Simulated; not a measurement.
# Property card for Fe

All numbers below come from DFT PBE, scalar-relativistic, plane waves, PAW.

Cutoff 420 eV; k points 20×20×20 on the computed 1-atom cell (Γ-centred); Gaussian smearing, width 0.10 eV; collinear spin from starting moments 2.44 μB.

The structure is relaxed at this level of theory with its symmetry kept.

```yaml
crystal:
  lattice:
    - [-1.41579, 1.41579, 1.41579]
    - [1.41579, -1.41579, 1.41579]
    - [1.41579, 1.41579, -1.41579]
  atoms:
    - { symbol: Fe, position: [0.00000, 0.00000, 0.00000] }
```

* Space group: Im-3m (No. 229)
* Volume per atom: 11.35 Å³
* Formation energy from the elements' standard states (uncorrected): 0.000 eV/atom
* Kohn–Sham band gap: none (metal)
* Density of states at the Fermi level: 0.97 states/eV per cell
* Löwdin character within 0.5 eV of the Fermi level: Fe 3d 90 %, unprojected 5 %
* Bulk modulus: 192 GPa
* Its pressure derivative: 5.5
* Bader charges (e): Fe (1 in the cell) 0.00
* Total moment: 2.17 μB per cell
* Site moments (μB; atoms counted from 1 over the whole cell): Fe (atom 1) 2.22

Only this magnetic start was tried.

Run times: 7 of the runs behind this needed 9 to 37 s of wall time each (median 10 s), on one thread of Arm Neoverse V1 (where recorded). Among them: PBE single point (5 runs), 9 to 24 s each; PBE cell relaxation, 37 s. Each time covers all that its run computed. Some hosts were shared, so the times are rough. The program was a development build.
